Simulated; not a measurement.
## Structure relaxation of SiS2

All numbers below come from DFT PBE, scalar-relativistic, plane waves, PAW. Cutoff 420 eV, Γ-centred k mesh, Gaussian smearing, no spin polarisation in the final step.

A relaxed cell is given with its space group left out.

```
Si S
1.0
     7.20088    0.00000    0.00000
     0.00000    8.14499    0.00000
    -1.39505    0.00000    5.76775
Si S
4 8
Direct
  0.10339 0.36458 0.60634
  0.89661 0.86458 0.89366
  0.89661 0.63542 0.39366
  0.10339 0.13542 0.10634
  0.19957 0.60083 0.51533
  0.80043 0.10083 0.98467
  0.80043 0.39917 0.48467
  0.19957 0.89917 0.01533
  0.21709 0.15075 0.47623
  0.78291 0.65075 0.02377
  0.78291 0.84925 0.52377
  0.21709 0.34925 0.97623
```

The zero of energy is the elements' standard structures at the same level; no fitted shifts are applied.

What space group does it have?

P2_1/c (No. 14). Conventional cell: a = 7.201 Å, b = 8.145 Å, c = 5.934 Å, β = 103.6°. Si is coordinated by 4 S at 2.14–2.16 Å; S on Wyckoff site e (4 atoms of the primitive cell) is coordinated by 2 Si at 2.15–2.16 Å; S on Wyckoff site e (4 atoms of the primitive cell) has 2 Si at 2.14–2.16 Å.

What is its formation energy per atom?

-0.664 eV/atom.

Is it a metal?

No, the gap on the 4×4×4 mesh is 3.46 eV.

The final run used a 4×4×4 mesh on its 12-atom cell and 0.02 eV smearing. Weakly bound directions are ill-defined at this level, which has no dispersion term.

Cost: 3 runs of about 7.3 core-minutes in all, on Arm Neoverse V1 (shared hosts).